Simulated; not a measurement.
# Te2Mo: independent-particle optics

How does Te2Mo absorb light if electrons and holes don't interact? The runs, in order: HSE06 for the gap; optics with PBE on 6×6×2; optics with r2SCAN on 6×6×2; optics with PBE and scissors to the HSE06 gap on 6×6×2.

Computed with an electronic-structure code (plane waves, PAW; no local fields, no excitons, unless a step's input says otherwise).

3 further runs of the same task are left out: 3 that didn't finish.

### Step 1. The structure to begin with

Symmetry: P6_3/mmc, No. 194, hexagonal system. The conventional cell has a = 3.542 Å, b = 3.542 Å, c = 14.177 Å, α = 90.00°, β = 90.00°, γ = 120.00°. Te (site symmetry 3m) has 3 Mo at 2.72 Å as nearest neighbours. Around Mo (site symmetry -6m2) lie 6 Te at 2.72 Å.

As a file:

```xyz
6
Lattice="3.5421 0.0000 0.0000 -1.7711 3.0676 0.0000 0.0000 0.0000 14.1766" Properties=species:S:1:pos:R:3 pbc="T T T"
Te    0.0000    2.0450    8.8379
Te    1.7711    1.0225    1.7496
Te    0.0000    2.0450   12.4270
Te    1.7711    1.0225    5.3387
Mo    0.0000    2.0450    3.5442
Mo    1.7711    1.0225   10.6325
```

Cell and atoms come from an earlier r2SCAN+rVV10 relaxation. No spin polarisation is used; should the compound be magnetic, its bands and low-energy spectrum would differ. No run includes spin-orbit coupling, which matters for Te.

### Step 2. The gap to aim at

Input file input.yaml:

```yaml
crystal:
  lattice:
    - [3.5421276173, 0.0, 0.0]
    - [-1.7710638086, 3.0675725001, 0.0]
    - [0.0, 0.0, 14.1766429953]
  atoms:
    - { symbol: Te, position: [0.3333333333, 0.6666666667, 0.6234149345] }
    - { symbol: Te, position: [0.6666666667, 0.3333333333, 0.1234149345] }
    - { symbol: Te, position: [0.3333333333, 0.6666666667, 0.8765850655] }
    - { symbol: Te, position: [0.6666666667, 0.3333333333, 0.3765850655] }
    - { symbol: Mo, position: [0.3333333333, 0.6666666667, 0.25] }
    - { symbol: Mo, position: [0.6666666667, 0.3333333333, 0.75] }
kpoints:
  mp_grid: { grid: [6, 6, 2] }
  band_path:
    path:
      - [0.0, 0.0, 0.0]
      - [0.5, 0.0, 0.0]
      - [0.3333333333, 0.3333333333, 0.0]
      - [0.0, 0.0, 0.5]
      - [0.5, 0.0, 0.5]
      - [0.3333333333, 0.3333333333, 0.5]
      - [0.195312, 0.197917, 0.0]
    npoints: 1
hamiltonian:
  xc: hse06
scf:
  occupations: { method: fixed }
  n_extra_bands: 5
output:
  forces: true
  stress: true
  eigenvalues: true
```

Command:

```sh
$ dft run input.yaml --threads 4 --pin off --max-ram 5529MiB --backend cpu --events-out ev --progress --plain --runs-dir out
```

After this run come: Optics, PBE; Optics, r2SCAN; Optics, PBE with a scissors shift.

Before running them: what should the planned runs give, taken together? Wanted: ε∞, PBE; ε∞, r2SCAN; tallest peak of ε₂, PBE; tallest peak of ε₂, r2SCAN; HSE06 direct gap.

**Answer**, as computed:

| quantity | value |
| --- | --- |
| ε∞, PBE | 20.68 (xx, yy), 13.22 (zz) |
| ε∞, r2SCAN | 18.82 (xx, yy), 11.85 (zz) |
| ε∞, PBE + 0.41 eV scissors | 17.99 (xx, yy), 12.03 (zz) |
| tallest peak of ε₂, PBE | 19.7 at 3.95 eV |
| tallest peak of ε₂, r2SCAN | 18.8 at 4.20 eV |
| tallest peak of ε₂, PBE + 0.41 eV scissors | 19.7 at 4.35 eV |
| HSE06 direct gap | 1.41 eV |

**Reading.** PBE + 0.41 eV scissors has the widest direct gap (1.41 eV) and PBE the narrowest (1.00 eV); ε∞ is 16.00 and 18.19 (mean of the axes): a wider gap screens less. The response is anisotropic: with PBE ε∞ is 20.68 (xx, yy), 13.22 (zz). Local fields and excitons are left out: both change ε∞, and without excitons the onset lacks its lines.

**Sources of the measured values.**

Refinement of the X-ray pair distribution function of a ground, Te-flux-grown powder at 300 K gives a = 3.5186 Å and c = 13.9631 Å [11]. The smallest, indirect gap was measured in three ways on crystals grown by chemical vapour transport: 0.83 ± 0.05 eV from the threshold voltages of ionic-liquid-gated flakes at 270 K, 0.88 ± 0.05 eV from the extrapolated optical absorption edge at room temperature, and 0.96 ± 0.02 eV from tunnelling band onsets at 77 K [3]. The errors stand for band tails, the unknown energy of the phonon involved and sample-to-sample scatter, respectively [3]. Cooling widens the gap, which may explain part of the higher tunnelling value. Ellipsometry on exfoliated multilayers places the A exciton at 1.062 eV [10]; this is a bound state, so it lies below the direct quasiparticle gap. At 1550 nm the refractive index is about 4.84 in-plane and 3.3 out-of-plane [10], the latter being harder to determine by this technique. Photoemission from bulk-like flakes at 30–40 K gives a valence-band splitting at K of 252 meV, larger than in the monolayer and bilayer [8]. The splitting contains both spin-orbit and interlayer coupling, so a scalar-relativistic calculation is no match for it. The hole mass fitted at K along Γ–K is 1.56 m₀, about 2.5 times the value calculated in the same paper [8]; it depends on the fit range and should be used with caution.

Room-temperature Raman spectra of commercial crystals show E₂g² at 26.9, E₁g at 119.6 (edge plane only), A₁g at 173.3 and E₂g¹ at 234.0 cm⁻¹ with 632.8 nm excitation [1]. With 488 nm excitation, A₁g is at 174.47 cm⁻¹ and the high-frequency in-plane mode, there labelled E₂g², at 235.80 cm⁻¹ [2]; the two sets thus differ by 1–2 cm⁻¹. Bands at 143.3, 183.4, 201.7 and 207.4 cm⁻¹ are assigned to second-order processes at M [1] and are not zone-centre frequencies. The silent bulk modes B₂g (40.3 cm⁻¹), E₂u (117.2 cm⁻¹) and B₁u (168.9 cm⁻¹) are derived from a force-constant fit to N-layer Raman data [4]. The infrared-active E₁u mode appears at 235 cm⁻¹ in absorption spectra taken under pressure [5]. Resistivity indicates metallization at 15 GPa [6]. Muon spin rotation finds a local field that saturates at 200 mT at low temperature, read as long-range magnetic order below about 40 K [11]. A later study concludes that the host has no intrinsic magnetic order and that the signal comes from a magnetic muonium state [7]; on that reading the field does not describe the undisturbed crystal. In a few-layer film on sapphire with Te:Mo = 1.91, the Mo 3d₅/₂ and 3d₃/₂ binding energies are 227.8 and 230.9 eV, and those of Te 3d₅/₂ and 3d₃/₂ are 572.4 and 582.8 eV [9]. The separation of the two 3d₅/₂ levels, 344.7 eV [9], does not depend on the energy reference and is the safer quantity to compare.

Sources

[1] "Polarization analysis of first- and second-order Raman scattering from MoTe$_2$ single crystal" (2016, arXiv:1612.06218)
[2] "MBE growth of 2H-MoTe2 and 1T'-MoTe2 on 3D substrates" (2017, arXiv:1705.00651)
[3] "Surface transport and band gap structure of exfoliated 2H-MoTe$_2$ crystals" (2014, arXiv:1407.1219)
[4] "Unified description of the optical phonon modes in $N$-layer MoTe$_2$" (2015, arXiv:1509.02823)
[5] "Broadband infrared study of pressure-tunable Fano resonance and metallization transition in 2H-MoTe2" (2022, doi:10.1038/s41598-022-22089-0)
[6] "Superconductivity in Weyl Semimetal Candidate MoTe2" (2015, arXiv:1508.03502)
[7] "Hydrogen-impurity induced unconventional magnetism in semiconducting molybdenum ditelluride" (2022, arXiv:2206.03051)
[8] "Direct Measurement of the Electronic Structure and band gap nature of atomic-layer-thick 2H-MoTe2" (2020, arXiv:2001.05894)
[9] "Structural and Electrical Properties of MoTe$_2$ and MoSe$_2$ Grown by Molecular Beam Epitaxy" (2016, arXiv:1603.02656)
[10] "Optical Constants of Several Multilayer Transition Metal Dichalcogenides Measured by Spectroscopic Ellipsometry in the 300–1700 nm Range: High Index, Anisotropy, and Hyperbolicity" (2022, doi:10.1021/acsphotonics.2c00433)
[11] "Magnetism in Semiconducting Molybdenum Dichalcogenides" (2017, arXiv:1711.05392)

Timing: 4 timed runs behind this (inputs of 6 atoms) needed 75 s to 2.3 min of wall time each, on 4 threads of Arm Neoverse V1. Among them: HSE06 single point, 2.3 min. The machines were shared with other jobs. The program was a development build.
